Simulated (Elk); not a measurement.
# MgO under changes of volume

One of the cells (9.406 Å³/atom); the others are scaled copies at fixed shape and fractional positions:

```
Mg O
1.0
     0.00000    2.11089    2.11089
     2.11089    0.00000    2.11089
     2.11089    2.11089    0.00000
Mg O
1 1
Direct
  0.00000 0.00000 0.00000
  0.50000 0.50000 0.50000
```

The cell is a database's computed one.

```yaml
Program: Elk 11.2.3 (patched build)
Functional: PBE
Potentials_or_basis: APW+lo converged
rgkmax: 10
k_mesh: 11 × 11 × 11
Occupations: fermi-dirac, width 0.05 eV
Spin: no spin polarisation
```

```tsv
volume (Å³/atom)	energy over the lowest point (meV/atom)	gap on the mesh (eV)
8.668	?	?
8.853	33.10	5.27
9.037	18.49	5.06
9.406	2.36	4.67
9.590	0.00	4.49
9.775	1.00	4.31
```

Q: What does the run at 8.668 Å³/atom give?

A: Energy over the lowest point 52.65 meV/atom; gap on the mesh 5.49 eV.

Worked out: A Birch-Murnaghan fit of order 3 (a polynomial in V^(-2/3)) to the other rows has its minimum at 9.63 Å³/atom with B0 = V·E''(V) = 148 GPa and B' = 4.3. It gives 52.83 meV/atom at 8.668 Å³/atom, against the run's 52.65. A straight line through the other rows of the gap, of slope -9.68 eV per unit of ln V (its deformation potential), extrapolates to 5.47 eV, against the run's 5.49.

Energies are extrapolated to zero smearing.

Time and hardware: 6 timed runs behind this (PBE equation of state; inputs of 2 atoms) took 24 to 27 s of wall time each (median 25 s), on 4 threads of Arm Neoverse V1. Launch command: `OMP_NUM_THREADS=4 elk`. The hosts were shared with other jobs, which can slow a run.
